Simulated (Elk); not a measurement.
**Magneto-optics of GdCu (Pm-3m)**

```xyz
2
Lattice="3.5020 0.0000 0.0000 0.0000 3.5020 0.0000 0.0000 0.0000 3.5020" Properties=species:S:1:pos:R:3 pbc="T T T"
Gd    1.7510    1.7510    1.7510
Cu    0.0000    0.0000    0.0000
```

The source of the geometry is a structure as deposited in COD; atoms and cell stay fixed.

Functional, mesh and filling: LDA, 10×10×10 k mesh, Fermi–Dirac smearing of 0.05 eV. Elk is version 11.2.3 with local patches, all-electron APW+lo. Site moments are integrated in spheres about the atoms. Seed fields start moments on Gd1↑.

Spin–orbit coupling is on, with moments along z. The ground state is converged again, to looser thresholds, on a 15×15×15 mesh, where the moments are read and the optical conductivity of independent particles is summed with a Lorentzian width of 0.4 eV and a Drude term of the same width. θ + iε = −σxy/(σxx √(1 + 4πiσxx/ω)) for light along z, polarised along x, and the spin magnetisation along +z, which has the majority spins' angular momentum along −z.

| ħω (eV) | rotation θ (°) | ellipticity ε (°) | Re σxx (10¹⁵ s⁻¹) | ω Im σxy (10³⁰ s⁻²) |
| --- | --- | --- | --- | --- |
| 0.50 | -0.080 | +0.145 | 5.21 | +0.036 |
| 0.80 | -0.244 | +0.145 | 4.48 | +0.158 |
| 1.10 | -0.335 | -0.007 | 4.04 | +0.249 |
| 1.40 | -0.288 | -0.169 | 3.59 | +0.219 |
| 1.70 | -0.120 | -0.239 | 3.25 | +0.104 |
| 2.00 | -0.001 | -0.115 | 3.02 | +0.018 |
| 2.29 | -0.109 | -0.045 | 2.97 | +0.073 |
| 2.59 | -0.108 | -0.181 | 3.05 | +0.126 |
| 2.89 | +0.089 | -0.172 | 3.29 | +0.035 |
| 3.19 | +0.129 | +0.056 | 3.64 | -0.125 |
| 3.49 | -0.068 | +0.155 | 3.96 | -0.060 |
| 3.79 | -0.189 | +0.052 | 4.24 | +0.147 |
| 4.09 | -0.186 | -0.063 | 4.55 | +0.286 |
| 4.39 | -0.128 | -0.108 | 4.70 | +0.275 |
| 4.69 | -0.077 | -0.142 | 4.63 | +0.213 |
| 4.99 | +0.011 | -0.123 | 4.51 | +0.030 |
| 5.29 | +0.076 | -0.053 | 4.26 | -0.128 |
| 5.59 | +0.064 | +0.091 | 3.99 | -0.116 |
| 5.89 | -0.062 | +0.157 | 3.81 | +0.124 |
| 6.19 | -0.199 | +0.133 | 3.60 | +0.385 |
| 6.49 | -0.272 | +0.007 | 3.29 | +0.457 |
| 6.78 | -0.242 | -0.106 | 2.97 | +0.316 |

Task: What spin and orbital moments go with this spectrum?

Result: Site moments (μB): Gd1 6.87, Cu2 0.01. Cell moment 7.00 μB. Orbital moments in the spheres (μB, signed like the spin moments): Gd1 +0.211, Cu2 -0.002.

Elk makes no search for lower states. An unnamed-code run of the same cell ends with similar spin moments, but no second code checked the orbital moments or the optical spectrum, which moves with the basis, the empty states and the mesh. Without U a semilocal functional puts the f levels too near the Fermi level, which can change moments and the order of magnetic states; site and cell moments are spin moments. With open f shells a run can end in a state that isn't the lowest. Elk adds the coupling by second variation, which makes splittings of heavy p states low. These are results for the start and cell typed. The real compound can order otherwise, in a larger cell, or not at all, since semilocal functionals at zero temperature often overstate magnetism.

Run time: the Elk run behind this (2 atoms in its input) took 6.7 min of wall time on 2 threads of AMD EPYC 7R43 (Zen 3). The command was `OMP_NUM_THREADS=2 elk`. The host was shared with other jobs.
